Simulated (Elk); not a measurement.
## Compton profiles of Ba2NF (R-3m)

```yaml
crystal:
  lattice:
    - [2.01082, 1.16095, 6.67510]
    - [-2.01082, 1.16095, 6.67510]
    - [0.00000, -2.32190, 6.67510]
  atoms:
    - { symbol: Ba, position: [0.75764, 0.75764, 0.75764] }
    - { symbol: Ba, position: [0.24236, 0.24236, 0.24236] }
    - { symbol: N, position: [0.50000, 0.50000, 0.50000] }
    - { symbol: F, position: [0.00000, 0.00000, 0.00000] }
```

Conventional cell: a = 4.022 Å, b = 4.022 Å, c = 20.025 Å, α = 90.00°, β = 90.00°, γ = 120.00°. Ba (atom 1) is surrounded by 3 N at 2.77 Å and 3 F at 2.95 Å. Around N (atom 3) lie 6 Ba at 2.77 Å. Around F (atom 4) lie 6 Ba at 2.95 Å.

Unless marked otherwise, the numbers come from LDA, all-electron APW+lo in Elk 11.2.3 with local patches, scalar-relativistic. k mesh 8×8×8, Fermi-Dirac smearing of 0.027 eV, RKmax 7.5. Cell and positions are as listed in the database, not relaxed. This phase needn't be the one found at ambient conditions.

The momentum density of the 52 electrons in bands (cores left out) is summed up to 8 bohr⁻¹ and integrated over planes: J(p) = ∬ ρ(p) d²p⊥, in electrons a cell per bohr⁻¹, impulse approximation, no correlation correction.

Q: What are the directional profiles (Cartesian directions)?

A: 

```json
{"p (bohr⁻¹)": "0.00", "J[x]": "17.907", "J[y]": "18.174", "J[z]": "17.860"}
{"p (bohr⁻¹)": "0.25", "J[x]": "17.537", "J[y]": "17.427", "J[z]": "17.596"}
{"p (bohr⁻¹)": "0.50", "J[x]": "15.701", "J[y]": "15.603", "J[z]": "15.893"}
{"p (bohr⁻¹)": "0.75", "J[x]": "12.455", "J[y]": "12.553", "J[z]": "12.436"}
{"p (bohr⁻¹)": "1.00", "J[x]": "8.848", "J[y]": "8.818", "J[z]": "8.660"}
{"p (bohr⁻¹)": "1.25", "J[x]": "6.048", "J[y]": "6.069", "J[z]": "6.067"}
{"p (bohr⁻¹)": "1.50", "J[x]": "4.616", "J[y]": "4.603", "J[z]": "4.614"}
{"p (bohr⁻¹)": "1.75", "J[x]": "3.854", "J[y]": "3.842", "J[z]": "3.839"}
{"p (bohr⁻¹)": "2.00", "J[x]": "3.349", "J[y]": "3.360", "J[z]": "3.348"}
{"p (bohr⁻¹)": "2.25", "J[x]": "2.970", "J[y]": "2.975", "J[z]": "2.966"}
{"p (bohr⁻¹)": "2.50", "J[x]": "2.626", "J[y]": "2.620", "J[z]": "2.616"}
{"p (bohr⁻¹)": "2.75", "J[x]": "2.275", "J[y]": "2.277", "J[z]": "2.277"}
{"p (bohr⁻¹)": "3.00", "J[x]": "1.943", "J[y]": "1.946", "J[z]": "1.946"}
{"p (bohr⁻¹)": "3.25", "J[x]": "1.640", "J[y]": "1.636", "J[z]": "1.635"}
{"p (bohr⁻¹)": "3.50", "J[x]": "1.354", "J[y]": "1.353", "J[z]": "1.352"}
{"p (bohr⁻¹)": "3.75", "J[x]": "1.097", "J[y]": "1.100", "J[z]": "1.099"}
{"p (bohr⁻¹)": "4.00", "J[x]": "0.881", "J[y]": "0.881", "J[z]": "0.880"}
```

Q: How many electrons have |p| along the first direction under 4 bohr⁻¹, and how large is the anisotropy?

A: Twice the area under J[x] is 47.85 (the cutoff trims the planes, and the coarse grid in p adds an error of a per cent or so) of 52; the rest lies at higher momentum, in the tails that orthogonality to the cores and any tightly bound shells give, or beyond the cutoff. Against J[x], the largest difference is J[y] − J[x] near p = 0.00, 0.268, or 1.5 % of J(0).

Caveats: this read-out of Elk was held against a second program or published values on a few crystals only; momentum cutoff trims the tails of tight shells.

Run time: the Elk run behind this (4 atoms in its input) took 20 min of wall time on 2 threads of Arm Neoverse N1. The command was `OMP_NUM_THREADS=2 elk`. The host was shared, so the time is rough.
